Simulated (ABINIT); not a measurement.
Input of an ABINIT 10.8.3 (patched build) run:

File run.abi:

```
# Datasets: ground state, then fixed potential
ndtset 2

# Pseudopotentials
pp_dirpath "./"
pseudos "Si_ONCV_PBE-1.2.upf, C_ONCV_PBE-1.2.upf"

# Structure
acell 5.8233258895 5.8233258895 5.8233258895
rprim
     0.0000000000     0.7071067812     0.7071067812
     0.7071067812     0.0000000000     0.7071067812
     0.7071067812     0.7071067812     0.0000000000
ntypat 2
znucl 14 6
natom 2
typat 1 2
xred
     0.0000000000     0.0000000000     0.0000000000
     0.7500000000     0.7500000000     0.7500000000

# Plane-wave basis
ecut 49.0

# Exchange and correlation
ixc -263267
usekden 1

# Bands and occupations
occopt 3
tsmear 0.05 eV

# SCF cycle
nstep 100

# Output
iomode 3
prtwf 0
prteig 0
prtebands 0
enunit 2
prtden1 1
prtkden1 1

# Dataset 1
kptopt1 1
ngkpt1 10 10 10
nshiftk1 1
shiftk1 0.0 0.0 0.0
nband1 8
tolvrs1 1.0e-9

# Dataset 2: bands along G-X-W-K-G-L-U-W-L-K
iscf2 -2
getden2 1
getkden2 1
nband2 12
nbdbuf2 2
tolwfr2 1.0e-12
kptopt2 -9
ndivsm2 8
prteig2 1
prtvol2 -3
kptbounds2
     0.0000000000     0.0000000000     0.0000000000
     0.5000000000     0.0000000000     0.5000000000
     0.5000000000     0.2500000000     0.7500000000
     0.3750000000     0.3750000000     0.7500000000
     0.0000000000     0.0000000000     0.0000000000
     0.5000000000     0.5000000000     0.5000000000
     0.6250000000     0.2500000000     0.6250000000
     0.5000000000     0.2500000000     0.7500000000
     0.5000000000     0.5000000000     0.5000000000
     0.3750000000     0.3750000000     0.7500000000
```

Potentials or basis: SG15 NC PBE v1.2.

Launch:

```bash
$ abinit run.abi > log 2>&1
```

Task: What does it give for the band gap along the path?

Result: 1.69 eV, indirect (least direct gap 5.04 eV).

Task: What does it give for the band gap on the k mesh?

Result: 1.69 eV, indirect (least direct gap 5.04 eV).

Task: What does it give for the pressure?

Result: 1.2 GPa.

Levels at the corners of the path, in eV from the valence-band top:
```
point  band 1  band 2  band 3  band 4  band 5  band 6  band 7  band 8  band 9
    Γ  -16.32    0.00    0.00    0.00    6.59    7.81    7.81    7.81   15.36
    X  -11.23   -8.16   -3.35   -3.35    1.69    4.75   15.08   15.08   15.90
    W  -11.02   -7.38   -5.17   -4.82    5.74   10.07   10.13   10.45   15.30
    K  -11.25   -7.62   -5.73   -2.73    3.51    8.37   12.70   13.35   13.95
    Γ  -16.32    0.00    0.00    0.00    6.59    7.81    7.81    7.81   15.36
    L  -12.71   -8.88   -1.11   -1.11    5.80    7.76    7.76   10.93   17.29
    U  -11.25   -7.62   -5.73   -2.73    3.51    8.37   12.70   13.35   13.95
    W  -11.02   -7.38   -5.17   -4.82    5.74   10.07   10.13   10.45   15.30
    L  -12.71   -8.88   -1.11   -1.11    5.80    7.76    7.76   10.93   17.29
    K  -11.25   -7.62   -5.73   -2.73    3.51    8.37   12.70   13.35   13.95
```

Caveat: the potentials were made for another functional, which shifts forces and pressure. SCAN opens gaps a little over a GGA but as a rule still falls short of measured ones.

Run time: the SCAN band structure behind this (2 atoms in its input) took 2.6 min of wall time on one thread of AMD EPYC 9R45 (Zen 5). The host was shared, so the time is rough.
